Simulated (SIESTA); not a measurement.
Crystal: MnRh.

```
CELL_PARAMETERS angstrom
3.04400 0.00000 0.00000
0.00000 3.04400 0.00000
0.00000 0.00000 3.04400
ATOMIC_POSITIONS crystal
Rh 0.50000 0.50000 0.50000
Mn 0.00000 0.00000 0.00000
```

Base run:

| Quantity | Value |
| --- | --- |
| Program | SIESTA 5.4.2 |
| Functional | PBEsol |
| Potentials or basis | PseudoDojo 0.4 standard (PBEsol files) |
| Basis | DZP (energy shift 0.003 Ry; two zetas on semicore shells) |
| Grid cutoff | 800 Ry |
| Energy shift | 0.003 Ry |
| k mesh | 9 × 9 × 9 |
| Occupations | fermi-dirac, width 0.05 eV |
| Spin | collinear spin, ferromagnetic start |
| Starting moments | [0.6, 4.0] μB |

Its results: band gap on the k mesh none (metal or under the smearing width); pressure -9.2 GPa; net moment 4.09 μB per cell; site moments Rh +0.38; Mn +3.71 μB.

Question: The run is repeated on the same cell with these changes: basis from DZP (energy shift 0.003 Ry; two zetas on semicore shells) to SZ (energy shift 0.003 Ry). What comes out?

Answer: Band gap on the k mesh none (metal or under the smearing width); pressure 3.4 GPa; net moment 4.41 μB per cell; site moments Rh +0.55; Mn +3.86 μB.

Caveats: short orbitals over semicore shells can move pressures by several GPa; the basis of atomic orbitals isn't converged, which shifts pressures, moduli and gaps; the basis has no polarisation orbitals (some runs).

Timing: of two timed runs behind this (PBEsol band structure; inputs of 2 atoms), the shorter needed 25 s of wall time and the longer 2 min, on one thread of Arm Neoverse V2. Launch command: `siesta < MnRh.fdf > MnRh.out 2>&1`. The hosts were shared with other jobs.
